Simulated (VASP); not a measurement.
An input for VASP 6.6.1 (Al2Os):

run.py

```python
from ase import Atoms
from ase.calculators.vasp import Vasp

atoms = Atoms(
    ['Os', 'Al', 'Al'],
    cell=[[-1.5776634096, 1.5776634096, 4.1512701384], [1.5776634096, -1.5776634096, 4.1512701384], [1.5776634096, 1.5776634096, -4.1512701384]],
    scaled_positions=[[0.0, 0.0, 0.0], [0.66133186, 0.66133186, 0.0], [0.33866814, 0.33866814, 0.0]],
    pbc=True,
)
calc = Vasp(
    directory='calc',
    xc='blyp',
    pp='PBE',
    setups='recommended',
    prec='Accurate',
    encut=600,
    ediff=1e-06,
    ismear=1,
    sigma=0.2,
    lreal=False,
    lasph=True,
    nelm=80,
    algo='Normal',
    isif=3,
    lwave=False,
    lcharg=False,
    ivdw=12,
    ibrion=2,
    nsw=60,
    ediffg=-0.01,
    kpts=[12, 12, 12],
    gamma=True,
)
atoms.calc = calc

print('energy (eV):', atoms.get_potential_energy())
print('free energy (eV):', atoms.get_potential_energy(force_consistent=True))
print('forces (eV/A):')
print(atoms.get_forces())
print('stress (eV/A^3, Voigt):', atoms.get_stress())
print('Fermi level (eV):', calc.get_fermi_level())
print('cell (A, degrees):', atoms.cell.cellpar())
print('volume (A^3):', atoms.get_volume())
print('scaled positions:')
print(atoms.get_scaled_positions())
```

Potentials or basis: VASP PAW PBE potentials, release 64 (Os, Al).

Run with:

```console
$ python run.py
```

Q: Does this run start?

A: The run stopped without a result. It printed:

Output:

```text
Traceback (most recent call last):
  ...
ase.calculators.calculator.CalculationFailed: vasp in <dir> returned an error: 1 stderr is in vasp.out
```

OUTCAR:

```text
ENCUT = 600.000000
   EDIFF = 1.00e-06
   EDIFFG = -1.00e-02
   GGA = B5
   PREC = Accurate
   IBRION = 2
   ISIF = 3
   ISMEAR = 1
   NELM = 80
   NSW = 60
   IVDW = 12
   LASPH = .TRUE.
   LREAL = .FALSE.
```

Among its messages:

```text
Unsupported xc functional, please specify VDW_S6, VDW_S8, VDW_A1 and VDW_A2 in the INCAR file. ---->  I REFUSE TO CONTINUE WITH THIS SICK JOB ... BYE!!! <----
```

The BLYP+D3(BJ) cell relaxation behind this (3 atoms in its input) lasted 4.5 s of wall time on one MPI rank of Intel Xeon 6975P-C (Granite Rapids). The host was shared with other jobs, which can slow a run.
